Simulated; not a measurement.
**MnNi: LDA, GGA and meta-GGA on one cell**

Aim: hold the geometry of MnNi and change the functional (LDA, PBEsol, r²SCAN), with LAPW and PAW, to see how pressure and electronic structure move. Some runs scale the volume too.

Computed with an electronic-structure code (DFT, scalar-relativistic, functionals as named in each step, unless a step's input says otherwise).

### Step 1. The structure to begin with

It takes space group Pm-3m (No. 221, cubic). The conventional cell has a = 2.980 Å, b = 2.980 Å, c = 2.980 Å, α = 90.00°, β = 90.00°, γ = 90.00°. Around Mn (site symmetry m-3m) lie 8 Ni at 2.58 Å. Ni (site symmetry m-3m) has 8 Mn at 2.58 Å as nearest neighbours.

Structure file:

```cif
data_structure
_symmetry_space_group_name_H-M 'Pm-3m'
_symmetry_Int_Tables_number 221
_cell_length_a 2.9800
_cell_length_b 2.9800
_cell_length_c 2.9800
_cell_angle_alpha 90.000
_cell_angle_beta 90.000
_cell_angle_gamma 90.000
_cell_volume 26.46
loop_
_atom_site_label
_atom_site_type_symbol
_atom_site_symmetry_multiplicity
_atom_site_Wyckoff_symbol
_atom_site_fract_x
_atom_site_fract_y
_atom_site_fract_z
_atom_site_occupancy
Mn1 Mn 1 a 0.00000 0.00000 0.00000 1
Ni1 Ni 1 b 0.50000 0.50000 0.50000 1
```

The file gives the conventional cell by its symmetry; the runs use the cell typed in the input.

Atoms are numbered in the order of the input: Mn1, Ni2.

### Step 2. LDA, LAPW

Input file input.yaml:

```yaml
crystal:
  lattice:
    - [2.98, 0.0, 0.0]
    - [0.0, 2.98, 0.0]
    - [0.0, 0.0, 2.98]
  atoms:
    - { symbol: Mn, position: [0.0, 0.0, 0.0], spin: 4.0 }
    - { symbol: Ni, position: [0.5, 0.5, 0.5], spin: 1.5 }
magnetization:
  spin_polarized: true
kpoints:
  mp_grid: { grid: [12, 12, 12] }
  band_path:
    path:
      - [0.0, 0.0, 0.0]
      - [0.0, 0.5, 0.0]
      - [0.5, 0.5, 0.0]
      - [0.0, 0.0, 0.0]
      - [0.5, 0.5, 0.5]
      - [0.0, 0.5, 0.0]
      - [0.5, 0.5, 0.5]
      - [0.5, 0.5, 0.0]
    npoints: 5
scf:
  occupations: { method: fermi_dirac, width: 0.05 }
hamiltonian:
  xc: lda
  pseudopotentials: { kind: all_electron, lapw: { basis_error: 0.001 } }
output:
  forces: true
  stress: true
  eigenvalues: true
```

The log of the run (excerpt; [...] marks lines left out):

```text
LAPW: plane waves up to 8.594 Å⁻¹, error target 1.0e-3 eV per atom; small_component_spin mean_spin; Mn in spheres of 1.283 Å, 15 of its electrons in bands, Dirac shells []; Ni in spheres of 1.298 Å, 18 of its electrons in bands, Dirac shells []
[...]
Pseudopotentials: kind: all_electron
Pseudopotential: Mn, LAPW, valence charge 15, Koelling and Harmon's equation, gaussian nucleus
Pseudopotential: Ni, LAPW, valence charge 18, Koelling and Harmon's equation, gaussian nucleus
Functional definition: SPW92
[...]
Crystal: 2 atoms, lattice volume = 26.464 Å³
Basis set: ecut = 281.39052163276455 eV, 257 PW (Γ), exchange–correlation at level 2
Bands: 24, of which v1, the nominal top of the filled ones, is band 17 counted from 1 (16 counted from 0)
Symmetry: 48 space group operations
Space group: Pm-3m (ITA 221), of the structure as read, at distance tolerance 3.0e-5 Å
Magnetic group: BNS 221.92 (UNI 1594), of the structure as read, at distance tolerance 3.0e-5 Å
k-points: 84 of 1728
[...]
Starting moments: Σ|m| = 5.5 μB on 2 of 2 sites
[...]
SCF iter   1: F=—  HF=-72786.629513 eV  |F-HF|=—  |Δ(HF+E_count)|=         —  Δρ=3.03e-2 (↑2.22e-2 ↓3.03e-2)  dr2=1.53e-1  dr2_m=1.50e-1  M=4.426 μB ∫|m|=4.459 μB  β_m=0.30  ethr=4.59e-4  ⟨swp⟩=2.7  Hψ=28151  notcnv=0
[...]
the basis was enlarged: its passes take 492.9 KiB over the memory plan, 2 of 2 planned eigensolver slots
[...]
SCF iter  11: F=-72786.640026 eV  HF=-72786.640026 eV  |F-HF|=1.38e-9  |Δ(HF+E_count)|=   1.76e-9  Δρ=7.09e-7 (↑3.74e-7 ↓7.09e-7)  dr2=4.65e-10  dr2_m=1.53e-11  M=4.413 μB ∫|m|=4.485 μB  ethr=1.38e-12 (applied; sched 1.00e-12)  ⟨swp⟩=2.3  Hψ=10939  notcnv=0
[...]
NSCF: frozen V_eff on 36 k-points
SCF converged after 11 iterations
Magnetization: 4.4127 μB (18.7063 up, 14.2937 down)
Absolute magnetization: 4.4851 μB (∫|ρ↑−ρ↓|)
Spin contamination: 0.0645 ħ² per cell (⟨S²⟩ above its minimum at these occupations)
Per-site moments (μB) at R_I (Å): [(3.565348211862064, 1.2831537653143286), (0.794237093764929, 1.2976018995070413)]
Free energy (F): -72786.640026 eV
[...]
E sigma→0 (E₀):  -72786.633859 eV
Entropy (-TS):   -0.012334 eV (-6.167 meV/atom)
Fermi energy:    15.299536 eV
[...]
--- Forces (eV/Å), atoms counted from 1 ---
  atom   1  Mn    -0.00000000     0.00000000     0.00000000
  atom   2  Ni    -0.00000000     0.00000000     0.00000000
[...]
--- Stress (GPa, compression-positive) ---
      -21.264481       0.000000       0.000000
        0.000000     -21.264481       0.000000
        0.000000       0.000000     -21.264481
  P = ⅓ Tr σ = -21.2645 GPa (-212.645 kbar)
--- Band table (eV; the first three rows and the last of 168) ---
  k-point 0 ↑: bands = ["-87.5901", "-64.7816", "-48.3904", "-48.3904", "-48.3904", "-33.8462", "-33.8462", "-33.8462", "6.9072", "10.9512", "10.9512", "12.8589", "12.8589", "12.8589", "13.9227", "13.9227", "14.7789", "14.7789", "14.7789", "23.2977", "23.2977", "23.2977", "28.8562", "28.8562"]
[...]
```

Run time: 28 s. Hardware: 1 thread, shared host.

This run gives: pressure -21.26 GPa; no gap; spin moments Mn1 3.57, Ni2 0.79 μB.

### Step 3. LDA, PAW

Changes to input.yaml since step 2:

```diff
@@ -27,3 +27,3 @@
   xc: lda
-  pseudopotentials: { kind: all_electron, lapw: { basis_error: 0.001 } }
+  pseudopotentials: { kind: paw }
 output:
@@ -32 +32,2 @@
   eigenvalues: true
+  efg: { contact_densities: true }
```

The log of the run (excerpt; [...] marks lines left out):

```text
[...]
Pseudopotentials: kind: paw
Pseudopotential: Mn, paw, valence charge 15, recommended cutoff 420 eV (normal)
Pseudopotential: Ni, paw, valence charge 18, recommended cutoff 420 eV (normal)
[... 1 set-up line as earlier in the session ...]
[...]
Crystal: 2 atoms, lattice volume = 26.464 Å³
Basis set: ecut = 420 eV, 485 PW (Γ)
Bands: 24, of which v1, the nominal top of the filled ones, is band 17 counted from 1 (16 counted from 0)
[... 2 set-up lines as earlier in the session ...]
Magnetic group: BNS 221.92 (UNI 1594), of the structure as read, at distance tolerance 3.0e-5 Å
k-points: 84 of 1728
[...]
Starting moments: Σ|m| = 5.5 μB on 2 of 2 sites
[...]
NSCF: frozen V_eff on 36 k-points
SCF converged after 12 iterations
Magnetization: 4.4132 μB (18.7066 up, 14.2934 down)
Absolute magnetization: 4.4851 μB (∫|ρ↑−ρ↓|, with the PAW one-centre terms)
Spin contamination: 0.0645 ħ² per cell (⟨S²⟩ above its minimum at these occupations)
Per-site moments (μB) at R_I (Å): [(3.4811923276943673, 1.0645617276020212), (0.797309992308575, 1.0645617276020212)]
Free energy (F): -9613.998027 eV
[...]
E sigma→0 (E₀):  -9613.991876 eV
Entropy (-TS):   -0.012300 eV (-6.150 meV/atom)
Fermi energy:    15.106717 eV
[...]
--- Forces (eV/Å), atoms counted from 1 ---
  atom   1  Mn    -0.00000000     0.00000000     0.00000000
  atom   2  Ni     0.00000000     0.00000000    -0.00000000
[...]
--- Stress (GPa, compression-positive) ---
      -21.226660      -0.000000       0.000000
       -0.000000     -21.226660       0.000000
        0.000000       0.000000     -21.226660
  P = ⅓ Tr σ = -21.2267 GPa (-212.267 kbar)
--- Band table (eV; the first three rows and the last of 168) ---
[... band rows left out ...]
[...]
```

Run time: 7.6 s. Hardware: 1 thread, shared host.

Read from it: pressure -21.23 GPa; no gap; spin moments Mn1 3.48, Ni2 0.80 μB.

### Step 4. PBEsol, LAPW

Changes to input.yaml since step 3:

```diff
@@ -26,4 +26,4 @@
 hamiltonian:
-  xc: lda
-  pseudopotentials: { kind: paw }
+  xc: pbesol
+  pseudopotentials: { kind: all_electron, lapw: { basis_error: 0.001 } }
 output:
@@ -32,2 +32 @@
   eigenvalues: true
-  efg: { contact_densities: true }
```

The log of the run (excerpt; [...] marks lines left out):

```text
LAPW: plane waves up to 8.590 Å⁻¹, error target 1.0e-3 eV per atom; small_component_spin mean_spin; Mn in spheres of 1.283 Å, 15 of its electrons in bands, Dirac shells []; Ni in spheres of 1.297 Å, 18 of its electrons in bands, Dirac shells []
[...]
[... 3 set-up lines as earlier in the session ...]
Functional definition: PBEsol
[...]
Crystal: 2 atoms, lattice volume = 26.464 Å³
Basis set: ecut = 281.16190754785214 eV, 257 PW (Γ), exchange–correlation at level 2
Bands: 24, of which v1, the nominal top of the filled ones, is band 17 counted from 1 (16 counted from 0)
[... 2 set-up lines as earlier in the session ...]
[...]
NSCF: frozen V_eff on 36 k-points
SCF converged after 11 iterations
Magnetization: 4.4891 μB (18.7446 up, 14.2554 down)
Absolute magnetization: 4.6114 μB (∫|ρ↑−ρ↓|)
Spin contamination: 0.0783 ħ² per cell (⟨S²⟩ above its minimum at these occupations)
Per-site moments (μB) at R_I (Å): [(3.6509765695690763, 1.2833646963787302), (0.8058437869550215, 1.2973909684426401)]
Free energy (F): -72845.941389 eV
[...]
E sigma→0 (E₀):  -72845.936287 eV
Entropy (-TS):   -0.010203 eV (-5.102 meV/atom)
Fermi energy:    15.582122 eV
[...]
--- Forces (eV/Å), atoms counted from 1 ---
  atom   1  Mn    -0.00000000    -0.00000000    -0.00000000
  atom   2  Ni    -0.00000000    -0.00000000     0.00000000
[...]
--- Stress (GPa, compression-positive) ---
      -14.871638      -0.000000       0.000000
       -0.000000     -14.871638       0.000000
        0.000000       0.000000     -14.871638
  P = ⅓ Tr σ = -14.8716 GPa (-148.716 kbar)
--- Band table (eV; the first three rows and the last of 168) ---
[... band rows left out ...]
[...]
```

It took 29 s on 1 thread, shared host.

Result: pressure -14.87 GPa; no gap; spin moments Mn1 3.65, Ni2 0.81 μB.

### Step 5. PBEsol, PAW

Changes to input.yaml since step 4:

```diff
@@ -27,3 +27,3 @@
   xc: pbesol
-  pseudopotentials: { kind: all_electron, lapw: { basis_error: 0.001 } }
+  pseudopotentials: { kind: paw }
 output:
@@ -32 +32,2 @@
   eigenvalues: true
+  efg: { contact_densities: true }
```

The log of the run (excerpt; [...] marks lines left out):

```text
[...]
[... 4 set-up lines as earlier in the session ...]
[...]
Crystal: 2 atoms, lattice volume = 26.464 Å³
Basis set: ecut = 420 eV, 485 PW (Γ), exchange–correlation on 40×40×40 points (8 copies of the dense FFT grid, shifted against one another)
Bands: 24, of which v1, the nominal top of the filled ones, is band 17 counted from 1 (16 counted from 0)
[... 2 set-up lines as earlier in the session ...]
Magnetic group: BNS 221.92 (UNI 1594), of the structure as read, at distance tolerance 3.0e-5 Å
k-points: 84 of 1728
[...]
Starting moments: Σ|m| = 5.5 μB on 2 of 2 sites
[...]
NSCF: frozen V_eff on 36 k-points
SCF converged after 12 iterations
Magnetization: 4.4869 μB (18.7435 up, 14.2565 down)
Absolute magnetization: 4.6086 μB (∫|ρ↑−ρ↓|, with the PAW one-centre terms)
Spin contamination: 0.0780 ħ² per cell (⟨S²⟩ above its minimum at these occupations)
Per-site moments (μB) at R_I (Å): [(3.5635232559551318, 1.0645617276020212), (0.815527406237089, 1.0645617276020212)]
Free energy (F): -9673.473859 eV
[...]
E sigma→0 (E₀):  -9673.468744 eV
Entropy (-TS):   -0.010230 eV (-5.115 meV/atom)
Fermi energy:    15.389692 eV
[...]
--- Forces (eV/Å), atoms counted from 1 ---
  atom   1  Mn    -0.00000000     0.00000000     0.00000000
  atom   2  Ni     0.00000000    -0.00000000     0.00000000
[...]
--- Stress (GPa, compression-positive) ---
      -14.885797      -0.000000       0.000000
       -0.000000     -14.885797       0.000000
        0.000000       0.000000     -14.885797
  P = ⅓ Tr σ = -14.8858 GPa (-148.858 kbar)
--- Band table (eV; the first three rows and the last of 168) ---
[... band rows left out ...]
[...]
```

Wall time 7.8 s (1 thread, shared host).

Result: pressure -14.89 GPa; no gap; spin moments Mn1 3.56, Ni2 0.82 μB.

### Step 6. PBEsol, LAPW, volume × 1.04

Input file input.yaml:

```yaml
crystal:
  lattice:
    - [3.0192150234, 0.0, 0.0]
    - [0.0, 3.0192150234, 0.0]
    - [0.0, 0.0, 3.0192150234]
  atoms:
    - { symbol: Mn, position: [0.0, 0.0, 0.0], spin: 4.0 }
    - { symbol: Ni, position: [0.5, 0.5, 0.5], spin: 1.5 }
magnetization:
  spin_polarized: true
kpoints:
  mp_grid: { grid: [12, 12, 12] }
scf:
  occupations: { method: fermi_dirac, width: 0.05 }
hamiltonian:
  xc: pbesol
  pseudopotentials: { kind: all_electron, lapw: { basis_error: 0.001 } }
output:
  forces: true
  stress: true
  eigenvalues: true
```

The log of the run (excerpt; [...] marks lines left out):

```text
LAPW: plane waves up to 8.460 Å⁻¹, error target 1.0e-3 eV per atom; small_component_spin mean_spin; Mn in spheres of 1.300 Å, 15 of its electrons in bands, Dirac shells []; Ni in spheres of 1.314 Å, 18 of its electrons in bands, Dirac shells []
[...]
[... 4 set-up lines as earlier in the session ...]
[...]
Crystal: 2 atoms, lattice volume = 27.522 Å³
Basis set: ecut = 272.6635941698159 eV, 257 PW (Γ), exchange–correlation at level 2
Bands: 24, of which v1, the nominal top of the filled ones, is band 17 counted from 1 (16 counted from 0)
[... 2 set-up lines as earlier in the session ...]
[...]
SCF converged after 11 iterations
Magnetization: 4.5233 μB (18.7617 up, 14.2383 down)
Absolute magnetization: 4.6565 μB (∫|ρ↑−ρ↓|)
Spin contamination: 0.0838 ħ² per cell (⟨S²⟩ above its minimum at these occupations)
Per-site moments (μB) at R_I (Å): [(3.7130974968651564, 1.300457478499915), (0.7835069023716077, 1.314259392289795)]
Free energy (F): -72845.831086 eV
[...]
E sigma→0 (E₀):  -72845.826258 eV
Entropy (-TS):   -0.009657 eV (-4.829 meV/atom)
Fermi energy:    14.838101 eV
[...]
--- Forces (eV/Å), atoms counted from 1 ---
  atom   1  Mn    -0.00000000     0.00000000    -0.00000000
  atom   2  Ni    -0.00000000     0.00000000     0.00000000
[...]
--- Stress (GPa, compression-positive) ---
      -18.376248       0.000000       0.000000
        0.000000     -18.376248       0.000000
        0.000000       0.000000     -18.376248
  P = ⅓ Tr σ = -18.3762 GPa (-183.762 kbar)
--- Band table (eV; the first three rows and the last of 168) ---
[... band rows left out ...]
[...]
```

Run time: 27 s. Hardware: 1 thread, shared host.

This run gives: pressure -18.38 GPa; no gap; spin moments Mn1 3.71, Ni2 0.78 μB.

### Step 7. PBEsol, PAW, volume × 1.04

Changes to input.yaml since step 6:

```diff
@@ -16,3 +16,3 @@
   xc: pbesol
-  pseudopotentials: { kind: all_electron, lapw: { basis_error: 0.001 } }
+  pseudopotentials: { kind: paw }
 output:
@@ -21 +21,2 @@
   eigenvalues: true
+  efg: { contact_densities: true }
```

The log of the run (excerpt; [...] marks lines left out):

```text
[...]
[... 4 set-up lines as earlier in the session ...]
[...]
Crystal: 2 atoms, lattice volume = 27.522 Å³
Basis set: ecut = 420 eV, 515 PW (Γ), exchange–correlation on 48×48×48 points (8 copies of the dense FFT grid, shifted against one another)
Bands: 24, of which v1, the nominal top of the filled ones, is band 17 counted from 1 (16 counted from 0)
[... 2 set-up lines as earlier in the session ...]
Magnetic group: BNS 221.92 (UNI 1594), of the structure as read, at distance tolerance 3.0e-5 Å
k-points: 84 of 1728
[...]
Starting moments: Σ|m| = 5.5 μB on 2 of 2 sites
[...]
SCF converged after 12 iterations
Magnetization: 4.5218 μB (18.7609 up, 14.2391 down)
Absolute magnetization: 4.6540 μB (∫|ρ↑−ρ↓|, with the PAW one-centre terms)
Spin contamination: 0.0834 ħ² per cell (⟨S²⟩ above its minimum at these occupations)
Per-site moments (μB) at R_I (Å): [(3.6280537624700866, 1.0785707252727117), (0.7949163482471987, 1.0785707252727117)]
Free energy (F): -9673.363474 eV
[...]
E sigma→0 (E₀):  -9673.358656 eV
Entropy (-TS):   -0.009636 eV (-4.818 meV/atom)
Fermi energy:    14.651546 eV
[...]
--- Forces (eV/Å), atoms counted from 1 ---
  atom   1  Mn    -0.00000000    -0.00000000    -0.00000000
  atom   2  Ni    -0.00000000    -0.00000000    -0.00000000
[...]
--- Stress (GPa, compression-positive) ---
      -18.388793      -0.000000       0.000000
        0.000000     -18.388793       0.000000
        0.000000       0.000000     -18.388793
  P = ⅓ Tr σ = -18.3888 GPa (-183.888 kbar)
--- Band table (eV; the first three rows and the last of 168) ---
[... band rows left out ...]
[...]
```

It took 7.5 s on 1 thread, shared host.

This run gives: pressure -18.39 GPa; no gap; spin moments Mn1 3.63, Ni2 0.79 μB.

### Step 8. r²SCAN, PAW

Input file input.yaml:

```yaml
crystal:
  lattice:
    - [2.98, 0.0, 0.0]
    - [0.0, 2.98, 0.0]
    - [0.0, 0.0, 2.98]
  atoms:
    - { symbol: Mn, position: [0.0, 0.0, 0.0], spin: 4.0 }
    - { symbol: Ni, position: [0.5, 0.5, 0.5], spin: 1.5 }
magnetization:
  spin_polarized: true
kpoints:
  mp_grid: { grid: [12, 12, 12] }
  band_path:
    path:
      - [0.0, 0.0, 0.0]
      - [0.0, 0.5, 0.0]
      - [0.5, 0.5, 0.0]
      - [0.0, 0.0, 0.0]
      - [0.5, 0.5, 0.5]
      - [0.0, 0.5, 0.0]
      - [0.5, 0.5, 0.5]
      - [0.5, 0.5, 0.0]
    npoints: 5
scf:
  occupations: { method: fermi_dirac, width: 0.05 }
hamiltonian:
  xc: r2scan
  pseudopotentials: { kind: paw }
output:
  forces: true
  stress: true
  eigenvalues: true
  efg: { contact_densities: true }
```

The log of the run (excerpt; [...] marks lines left out):

```text
[...]
[... 1 set-up line as earlier in the session ...]
Pseudopotential: Mn, paw, valence charge 15, recommended cutoff 500 eV (meta_gga)
Pseudopotential: Ni, paw, valence charge 18, recommended cutoff 500 eV (meta_gga)
Functional definition: r2SCAN
[...]
Crystal: 2 atoms, lattice volume = 26.464 Å³
Basis set: ecut = 500 eV, 691 PW (Γ), exchange–correlation on 96×96×96 points (64 copies of the dense FFT grid, shifted against one another)
Bands: 24, of which v1, the nominal top of the filled ones, is band 17 counted from 1 (16 counted from 0)
[... 2 set-up lines as earlier in the session ...]
Magnetic group: BNS 221.92 (UNI 1594), of the structure as read, at distance tolerance 3.0e-5 Å
k-points: 84 of 1728
[...]
Starting moments: Σ|m| = 5.5 μB on 2 of 2 sites
[...]
NSCF: frozen V_eff on 36 k-points
SCF converged after 16 iterations
Magnetization: 4.8522 μB (18.9261 up, 14.0739 down)
Absolute magnetization: 5.1885 μB (∫|ρ↑−ρ↓|, with the PAW one-centre terms)
Spin contamination: 0.1560 ħ² per cell (⟨S²⟩ above its minimum at these occupations)
Per-site moments (μB) at R_I (Å): [(3.8604405599390246, 1.0645617276020212), (1.0040689698184526, 1.0645617276020212)]
Free energy (F): -9749.838470 eV
[...]
E sigma→0 (E₀):  -9749.834757 eV
Entropy (-TS):   -0.007426 eV (-3.713 meV/atom)
Fermi energy:    15.776464 eV
[...]
--- Forces (eV/Å), atoms counted from 1 ---
  atom   1  Mn    -0.00000000     0.00000000     0.00000000
  atom   2  Ni     0.00000000     0.00000000    -0.00000000
[...]
--- Stress (GPa, compression-positive) ---
       -8.157577       0.000000       0.000000
        0.000000      -8.157577       0.000000
        0.000000       0.000000      -8.157577
  P = ⅓ Tr σ = -8.1576 GPa (-81.576 kbar)
--- Band table (eV; the first three rows and the last of 168) ---
[... band rows left out ...]
[...]
```

It took 17 s on 1 thread, shared host.

In short: pressure -8.16 GPa; no gap; spin moments Mn1 3.86, Ni2 1.00 μB.

### Step 9. Comparison

```
                        run  pressure (GPa)  moment Mn1 (μB)  moment Ni2 (μB)  SCF cycles
                  LDA, LAPW          -21.26             3.57             0.79          11
                   LDA, PAW          -21.23             3.48             0.80          12
               PBEsol, LAPW          -14.87             3.65             0.81          11
                PBEsol, PAW          -14.89             3.56             0.82          12
PBEsol, LAPW, volume × 1.04          -18.38             3.71             0.78          11
 PBEsol, PAW, volume × 1.04          -18.39             3.63             0.79          12
                r²SCAN, PAW           -8.16             3.86             1.00          16
```

### Step 10. Summary of results

| quantity | value |
| --- | --- |
| pressure, LDA (LAPW) | -21.26 GPa |
| pressure, PBEsol (LAPW) | -14.87 GPa |
| pressure, PBEsol, LAPW, volume × 1.04 | -18.38 GPa |

What this shows: LAPW pressures run LDA (-21.3 GPa) < PBEsol (-14.9 GPa); a lower pressure means a smaller equilibrium volume. PAW stays within 0.04 GPa of LAPW; they differ most under LDA. Other magnetic orders may lie lower; this is the state that the run reached.
